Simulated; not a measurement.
## Te2W (P-6m2), a vibration from a frozen displacement

Level of theory: DFT PBEsol, scalar-relativistic, plane waves, PAW. The runs took a 420 eV cutoff, a Γ-centred 12×12×1 mesh and Gaussian smearing (0.05 eV). Spin–orbit coupling is left out, which matters for the heavy elements here. No spin polarisation. Energies are free energies at this smearing, counted from the undisturbed cell; pressure is positive in compression.

Zero of the scan (relaxed at this level; this form isn't the usual structure):

```xyz
9
Lattice="3.4964 0.0000 0.0000 -1.7482 3.0280 0.0000 0.0000 0.0000 30.9964" Properties=species:S:1:pos:R:3 pbc="T T T"
Te   -1.7482    3.0280    1.8132
Te    0.0000    2.0186   22.1612
Te    0.0000    2.0186    5.2116
Te    0.0000    2.0186   25.7849
Te    0.0000    2.0186    8.8352
Te   -1.7482    3.0280   29.1833
W    -1.7482    3.0280   23.9708
W    -1.7482    3.0280    7.0256
W     0.0000    2.0186    0.0000
```

The cell holds layers and no dispersion correction was added, so their binding is poorly described.

Atom 1 (Te) is moved by x along the Cartesian unit vector (0.707, -0.707, 0.000); the cell and all other atoms stay fixed. The cell's volume is 328.16 Å³; the moved atoms weigh 127.600 u together and the others 1189.520 u.

```csv
x (Å),ΔE (meV/cell),total force on the moved atoms along the move (eV/Å),pressure (GPa)
-0.1000,35.52,0.6981,0.0396
-0.0600,12.97,0.4278,0.0148
-0.0200,1.46,0.1455,0.0020
0.0000,0.00,0.0000,0.0003
0.0400,5.95,-0.2995,0.0070
0.0800,24.11,-0.6101,0.0275
```

What frequency belongs to this motion?

The force constant is k = −dF/dx = 7.347 eV/Å², from the parabola through x = -0.0200, 0 and 0.0400. In every cell the moved atoms swing against the rest, so the mass is μ = m₁m₂/(m₁ + m₂) = 115.238 u, and ν̃ = 521.5 cm⁻¹ × √(|k|/μ) = 132 cm⁻¹. The pattern needn't be a normal mode: ν̃² is then a weighted mean of the squared nonzero frequencies at the zone centre of this cell, taken without macroscopic field, so it lies between the lowest and the highest of them.

How far does the harmonic law reach?

At x = -0.100 Å, kx²/2 = 36.73 meV against the computed 35.52 meV (-3.3 %): the well is still close to harmonic there.

Cost: 6 runs of about 17 core-minutes in all, on Intel Xeon Processor @ 2.70GHz (shared hosts).